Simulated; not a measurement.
Runs of the program on SiS2. Symmetry: I-42d, No. 122, tetragonal system. Conventional cell: a = 5.559 Å, b = 5.559 Å, c = 8.674 Å, α = 90.00°, β = 90.00°, γ = 90.00°. S (site symmetry 2) has 2 Si at 2.14 Å as nearest neighbours. Si (site symmetry -4) has 4 S at 2.14 Å as nearest neighbours. The cell comes from a database or a generator and needn't be the stable form of this composition.

| task | level | cell | cutoff (eV) | points for each segment of the path | gap on the mesh (eV) | pressure (GPa) | relaxed volume (Å³/atom) | largest force (eV/Å) |
| --- | --- | --- | --- | --- | --- | --- | --- | --- |
| band structure | LDA | as given | 420 | 14 | 3.05 | -1.6 | - | 0.06 |
| relaxation of cell and atoms | r2SCAN | relaxed | 500 | - | 3.58 | 0.0 | 22.36 | - |
| relaxation of cell and atoms | PBEsol | relaxed | 420 | - | 2.96 | 0.0 | (b) | - |
| band structure | r2SCAN | as given | 500 | 14 | 3.59 | 0.2 | - | 0.04 |
| band structure | PBEsol | as given | 420 | 14 | 3.11 | 0.1 | - | 0.18 |
| relaxation of cell and atoms | LDA | relaxed | 420 | - | 2.65 | 0.0 | (a) | - |

Alike in all rows: potentials or basis built-in PAW; no spin polarisation; k mesh 7 × 7 × 7; smearing fermi-dirac 0.05 eV.

Fill in the values left out.

(a) 20.73; (b) 21.73.

Caveats: the PAW data sets come from PBE, with cores solved anew for the run's functional, which leaves a small shift of forces and pressure; odd divisions of the mesh miss points on the zone boundary, where band edges often lie, so the gap on the mesh can be too wide (some runs); the plane-wave basis is chosen anew once the cell has moved, so the energies of steps on either side of that aren't comparable (some runs).

A k mesh can miss the band edges.

Runs at the PBE level aren't shown here.

Wall-clock times with 6 atoms in the input: PBEsol band structure, 28 s; PBEsol cell relaxation, 30 s; LDA band structure, 39 s; LDA cell relaxation, 47 s; r2SCAN cell relaxation, 58 s; r2SCAN band structure, 68 s. They ran on one thread of Intel Xeon at 2.3 GHz. Launch command: `dft run input.yaml --threads 1 --pin off --max-ram 3584MiB --backend cpu --events-out ev --progress --plain --runs-dir out`. Each time covers all that its run computed. The hosts were shared with other jobs. The program was a development build.
